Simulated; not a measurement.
Runs of the program on SiC (Moissanite 3C). The structure is cubic, space group F-43m (No. 216). The conventional cell has a = 4.358 Å, b = 4.358 Å, c = 4.358 Å, α = 90.00°, β = 90.00°, γ = 90.00°. Around Si (site symmetry -43m) lie 4 C at 1.89 Å. C (site symmetry -43m) has 4 Si at 1.89 Å as nearest neighbours.

```csv
task,level,potentials or basis,k mesh,cutoff (eV),smearing,atoms under strain,points for each segment of the path,gap on the mesh (eV),pressure (GPa),V0 of scaled cells (Å³/atom),B0 (GPa)
equation of state,BPBE,built-in PAW,10 × 10 × 10,420,fermi-dirac 0.05 eV,-,-,-,-,(b),212
equation of state,PBE,JTH PAW,10 × 10 × 10,780,fermi-dirac 0.05 eV,-,-,-,-,(a),212
elastic constants,PBEsol,built-in PAW,9 × 9 × 9,420,fixed,clamped,-,1.39,-0.2,-,-
band structure,PBE,built-in PAW,10 × 10 × 10,420,fermi-dirac 0.05 eV,-,14,1.36,(c),-,-
equation of state,BLYP,built-in PAW,10 × 10 × 10,420,fermi-dirac 0.05 eV,-,-,-,-,10.73,197
Born charges and dielectric tensor,PBE,built-in PAW,10 × 10 × 10,420,fixed,-,-,1.36,-,-,-
band structure,HSE03,built-in PAW,6 × 6 × 6,420,fermi-dirac 0.05 eV,-,4,2.03,-1.1,-,-
equation of state,r2SCAN+D3(BJ),built-in PAW,10 × 10 × 10,500,fermi-dirac 0.05 eV,-,-,-,-,10.23,231
```

Alike in all rows: no spin polarisation; cell as given.

Task: Estimate the missing entries.

Result: (a) 10.48; (b) 10.51; (c) 3.3.

Caveats: the potentials were made for another functional, which shifts forces and pressure (some runs); the PAW data sets come from PBE, with cores solved anew for the run's functional, which leaves a small shift of forces and pressure (some runs); odd divisions of the mesh miss points on the zone boundary, where band edges often lie, so the gap on the mesh can be too wide (some runs); the thresholds are loose for stress (some runs); the PAW data sets were made with another functional, which shifts forces and pressure a little (some runs).

A k mesh can miss the band edges.

Run times: 8 timed runs behind this (inputs of 2 atoms) needed 1.4 to 50 s of wall time each (median 6 s), on 2 threads of AMD EPYC 7B13 (Zen 3). For example: PBE band structure, 1.4 s; PBEsol elastic-constant run, 3.5 s; BPBE equation of state, 4 s; r2SCAN+D3(BJ) equation of state, 7.6 s; PBE equation of state, 9 s; HSE03 band structure, 50 s. Launch command of the longest: `dft run input.yaml --threads 2 --pin off --max-ram 5632MiB --backend cpu --events-out ev --progress --plain --runs-dir out`. This isn't a like-for-like benchmark. The hosts were shared, so the times are rough. The program was a development build.
